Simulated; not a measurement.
ZnS with nitrogen replacing S, one structure, two calculations

Cell: a supercell of ZnS (wurtzite type, P6_3mc) built from a Materials Project structure (computed, not necessarily an observed phase), with the ions relaxed around the defect (PBE).

Space group P3m1 (No. 156); a = 7.6116, c = 12.4760 Å, γ = 120.00°.

| site | Wyckoff | site symmetry | x | y | z |
| --- | --- | --- | --- | --- | --- |
| Zn1 | 1a | 3m. | 0.0000 | 0.0000 | 0.0306 |
| Zn2 | 1a | 3m. | 0.0000 | 0.0000 | 0.5009 |
| Zn3 | 3d | .m. | 0.0014 | 0.5007 | 0.0034 |
| Zn4 | 3d | .m. | 0.0029 | 0.5014 | 0.4956 |
| Zn9 | 3d | .m. | 0.1426 | 0.8574 | 0.2385 |
| Zn10 | 3d | .m. | 0.1663 | 0.8337 | 0.7545 |
| Zn15 | 1c | 3m. | 0.6667 | 0.3333 | 0.2438 |
| Zn16 | 1c | 3m. | 0.6667 | 0.3333 | 0.7494 |
| N | 1a | 3m. | 0.0000 | 0.0000 | 0.1884 |
| S18 | 1a | 3m. | 0.0000 | 0.0000 | 0.6887 |
| S19 | 3d | .m. | 0.0047 | 0.5024 | 0.1896 |
| S20 | 3d | .m. | 0.0020 | 0.5010 | 0.6863 |
| S25 | 3d | .m. | 0.1648 | 0.8352 | 0.4325 |
| S26 | 3d | .m. | 0.1635 | 0.8365 | 0.9416 |
| S31 | 1c | 3m. | 0.6667 | 0.3333 | 0.4356 |
| S32 | 1c | 3m. | 0.6667 | 0.3333 | 0.9367 |

One atom of each set is listed.

First run. Method: Kohn–Sham DFT, PBE, plane waves and PAW, scalar-relativistic, 420 eV cutoff, Γ-centred 3×3×2 k-points, Fermi–Dirac smearing 0.01 eV, cell charge -1.

```tsv
site	V_zz (10²¹ V/m²)	η
Zn1	-8.31	0.00
Zn2	0.35	0.00
Zn3	-1.10	0.80
Zn4	1.19	0.47
Zn9	-8.01	0.02
Zn10	-0.80	0.64
Zn15	2.30	0.00
N	-0.22	0.00
S19	-1.95	0.21
S20	0.47	0.08
S25	-1.43	0.44
S26	1.87	0.88
S31	-0.60	0.00
S32	1.04	0.00
```

Second run. The same atoms and settings, except that the functional is r2SCAN and the cutoff is 500 eV.

Q: Given the first result, estimate the second.

A: 

| site | V_zz | η | change of V_zz |
| --- | --- | --- | --- |
| Zn1 | -8.55 | 0.00 | -0.24 |
| Zn2 | 0.36 | 0.00 | +0.01 |
| Zn3 | -1.13 | 0.79 | -0.03 |
| Zn4 | 1.23 | 0.48 | +0.04 |
| Zn9 | -8.23 | 0.03 | -0.22 |
| Zn10 | -0.83 | 0.62 | -0.03 |
| Zn15 | 2.36 | 0.00 | +0.06 |
| N | -0.21 | 0.00 | +0.01 |
| S19 | -1.88 | 0.18 | +0.07 |
| S20 | 0.45 | 0.08 | -0.02 |
| S25 | -1.38 | 0.45 | +0.05 |
| S26 | 1.79 | 0.89 | -0.08 |
| S31 | -0.56 | 0.00 | +0.04 |
| S32 | 1.00 | 0.00 | -0.04 |

The largest change of V_zz is on Zn1, from -8.31 to -8.55. In per cent, |V_zz| changes by +3 to +4 on Zn, -7 to -3 on S (all sites that start above 0.5). The table leaves out 2 of the 16 sites, with |V_zz| up to 0.34; their tensors move by 0.01 at most along any direction. The statements above cover all sites.

The defect repeats with the cell of 32 atoms, so it feels its images: sites between two images don't show the values beside a lone defect, and zeros or small values of η there can come from the images' arrangement. S and Zn carry a gradient in the pure host already, so the values there aren't the defect's effect alone. The relaxation keeps the site symmetry 3m of the start, so the impurity can move only along its axis; a start off the site could end lower. A uniform background compensates the cell's charge.
For the second run: With these PAW files V_zz is typically within 2 to 3 % of all-electron values, but misses above 10 % occur on Zn.

Run times: of two timed runs behind this (inputs of 32 atoms), the shorter took 3.3 min of wall time and the longer 5.9 min, on one thread of Intel Xeon Platinum 8488C (Sapphire Rapids). Launch command: `dft run input.yaml --threads 1 --pin off --max-ram 3072MiB --backend cpu --events-out ev --progress --plain --runs-dir out`. The machines were shared, so the times are rough. The program was a development build.
